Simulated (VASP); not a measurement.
Runs of VASP 6.6.1 on ZnCo3C. It takes space group Pm-3m (No. 221, cubic). The conventional cell has a = 3.727 Å, b = 3.727 Å, c = 3.727 Å, α = 90.00°, β = 90.00°, γ = 90.00°. Zn (site symmetry m-3m) is surrounded by 12 Co at 2.64 Å. Co (site symmetry 4/mmm) is surrounded by 2 C at 1.86 Å. Around C (site symmetry m-3m) lie 6 Co at 1.86 Å. The cell comes from a database or a generator and needn't be the stable form of this composition.

| task | level | potentials or basis | spin | U | cell | k mesh | cutoff (eV) | smearing | LDAUTYPE | hund's J | optimiser | atoms held fixed (from 0) | gap on the mesh (eV) | pressure (GPa) | moment (μB) |
| --- | --- | --- | --- | --- | --- | --- | --- | --- | --- | --- | --- | --- | --- | --- | --- |
| single point | LDA | VASP PAW LDA potentials, release 54 (Zn, Co, C) | collinear, ferromagnetic start | - | as given | 7 × 7 × 7 | 520 | gaussian 0.1 eV | - | - | - | - | none | -14.1 | 0.98 |
| relaxation of cell and atoms | LDA+U | VASP PAW LDA potentials, release 64 (Zn, Co, C) | collinear, ferromagnetic start | Co d U = 5.3 eV, J = 0.9 eV | relaxed | 7 × 7 × 7 | 580 | fermi-dirac 0.1 eV | 1 | 0.9 | FIRE | - | none | 0.3 | (b) |
| band structure | PBEsol+D4 | VASP PAW PBE potentials, release 64 (Zn_sv_GW, Co_sv_GW, C_GW) | collinear, ferromagnetic start | - | as given | 7 × 7 × 7 | 600 | gaussian 0.05 eV | - | - | - | - | - | - | (a) |
| relaxation of the atoms | PBEsol | VASP PAW PBE potentials, release 64 (Zn, Co, C) | collinear, antiferromagnetic start | - | atoms relaxed from: cell strained at random at fixed volume | 7 × 7 × 7 | 520 | tetrahedron | - | - | - | [0] | none | -5.8 | 1.03 |
| single point | TPSS+D2 | VASP PAW PBE potentials, release 64 (Zn, Co, C) | collinear, ferromagnetic start | - | as given | 7 × 7 × 7 | 520 | gaussian 0.05 eV | - | - | - | - | none | -12.7 | 1.12 |
| band structure | AM05 | VASP PAW PBE potentials, release 64 (Zn, Co, C) | non-collinear, antiferromagnetic start | - | as given | 5 × 5 × 5 | 520 | gaussian 0.05 eV | - | - | - | - | - | - | 1.02 |

**Question.** Estimate the missing entries.

**Answer.** (a) 1.08; (b) 5.03.

Caveats: the PAW data sets were made with another functional, which shifts forces and pressure a little (some runs); pairwise dispersion overbinds metals, which lowers pressure and volume (some runs); the U is typed as a test and isn't derived for this compound (some runs); the relaxation stopped at its first step, so nothing moved (some runs); tetrahedron occupations give inexact forces and stress in metals (some runs); atom-pairwise D2, TS and ULG terms overbind metals (some runs).

A gap of «none» marks a metal or a gap under the smearing width.

The runs don't all hold the same shells in valence.

Runs at the PBE level aren't shown here.

Wall-clock times with 5 atoms in the input: LDA single point, 71 s; TPSS+D2 single point, 3 min; PBEsol relaxation, 5.5 min; PBEsol+D4 band structure, 8.3 min; LDA+U cell relaxation, 12 min; AM05 band structure, 12 min. They ran on one MPI rank of AMD EPYC 9R45 (Zen 5) or Intel Xeon Platinum 8375C (Ice Lake). This isn't a like-for-like benchmark. The hosts were shared, so the times are rough.
